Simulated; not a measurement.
A crystal relaxed with r2SCAN has space group R-3m:H (No. 166) and a = 3.074 Å, c = 18.686 Å.

```tsv
atom	site	x	y	z
Ag	3a	0.0000	0.0000	0.0000
Xx	3b	0.6667	0.3333	0.8333
O	6c	0.0000	0.0000	0.8874
```

r2SCAN gives an indirect gap of 0.86 eV, from k = (-0.010, 0.354, -0.370) to k = (0.096, 0.414, 0.414); the least direct gap is 1.11 eV at k = (0.100, 0.400, 0.400). HSE06 gives an indirect gap of 2.11 eV, from k = (-0.010, 0.354, -0.370) to k = (0.096, 0.414, 0.414); the least direct gap is 2.46 eV at k = (0.100, 0.400, 0.400). The PBE gap is indirect, 0.49 eV (S₂–F (0.10 of the way from S₂) to k = (0.100, 0.400, 0.400)), below the direct gap of 0.71 eV at k = (0.100, 0.400, 0.400). Meshes: r2SCAN 10×10×10, HSE06 6×6×6, PBE 10×10×10.

Question: Which element is Xx?
A. Rh
B. Co
C. Ir

Answer: A. Xx is Rh: AgRhO2 (R-3m) from a database of computed structures. Around Ag lie 2 O at 2.10 Å; around Rh lie 6 O at 2.04 Å; around O lie 3 Rh at 2.04 Å and 1 Ag at 2.10 Å.

(Simulation; spin polarisation is off.)

The runs are scalar-relativistic, without spin-orbit coupling.

Where an edge lies off the special points, it is a point of the mesh or the k point where a search put PBE's edge or least direct gap, reused for the other functionals, whose own edges may lie a little apart; PBE's own value is read along its path and can be a few hundredths of an eV high.

Coordinates of k points refer to the reciprocal vectors of the primitive cell of the runs.

Cost: 7 timed runs behind this (inputs of 4 atoms) took 6.3 s to 3.6 min of wall time each (median 23 s), on 2 threads of Arm Neoverse V1. Of these: PBE band structure, 6.6 s; r2SCAN single point, 13 s; PBE relaxation, 23 s; r2SCAN relaxation, 38 s; HSE06 single point, 3.6 min. Each time covers all that its run computed. The hosts were shared, and the program was a development build.
